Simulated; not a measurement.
## SnSeS under changes of volume

One of the cells (25.975 Å³/atom); the others are scaled copies at fixed shape and fractional positions:

```
CELL_PARAMETERS angstrom
3.76020 0.00000 0.00000
-1.88010 3.25643 0.00000
0.00000 0.00000 6.36403
ATOMIC_POSITIONS crystal
Sn 0.33333 0.66667 0.00765
Se 0.00000 0.00000 0.75771
S 0.66667 0.33333 0.23464
```

The cell comes from a database or a generator and needn't be the stable form of this composition.

| Property | Result |
| --- | --- |
| Program | unnamed code |
| Functional | PBEsol |
| Potentials or basis | built-in PAW |
| Cutoff | 420 eV (not typed: the program's choice for these potentials) |
| k mesh | 8 × 8 × 4 |
| Occupations | fermi-dirac, width 0.05 eV |
| Spin | no spin polarisation |

```csv
volume (Å³/atom),energy over the lowest point (meV/atom),pressure (GPa),gap on the mesh (eV),largest force (eV/Å)
24.417,14.56,4.0,1.03,0.704
24.936,4.62,2.2,1.00,0.465
25.456,0.00,0.7,0.96,0.245
25.975,?,?,?,?
26.495,4.49,-1.9,0.89,0.142
27.015,12.61,-3.0,0.86,0.312
27.534,24.07,-4.0,0.83,0.468
```

Problem. What does the run at 25.975 Å³/atom give?

Solution. Energy over the lowest point 0.13 meV/atom; pressure -0.7 GPa; gap on the mesh 0.93 eV; largest force 0.051 eV/Å.

Worked out: A Birch-Murnaghan fit of order 3 (a polynomial in V^(-2/3)) to the other rows has its minimum at 25.70 Å³/atom with B0 = V·E''(V) = 68 GPa and B' = 4.8 at fixed shape and positions, which overstates the stiffness. It gives 0.13 meV/atom at 25.975 Å³/atom, against the run's 0.13, and -dE/dV = -0.7 GPa, against -0.7. A straight line through the other rows of the gap, of slope -1.69 eV per unit of ln V, gives 0.93 eV, against the run's 0.93.

Energies are extrapolated to zero smearing.

Caveats: spin-orbit coupling is left out, which moves the levels of the heavy elements; this functional lacks dispersion, which binds the layers, so the pressure and a relaxed spacing across them are unreliable; the PAW data sets come from PBE, with cores solved anew for the run's functional, which leaves a small shift of forces and pressure.

A mesh can miss the band edges.

Timing: 7 timed runs behind this (PBEsol single point; inputs of 3 atoms) took 3.3 to 5.1 s of wall time each (median 4.7 s), on one thread of Intel Xeon at 2.3 GHz. Launch command: `dft run input.yaml --threads 1 --pin off --max-ram 3584MiB --backend cpu --events-out ev --progress --plain --runs-dir out`. The hosts were shared, and the program was a development build.
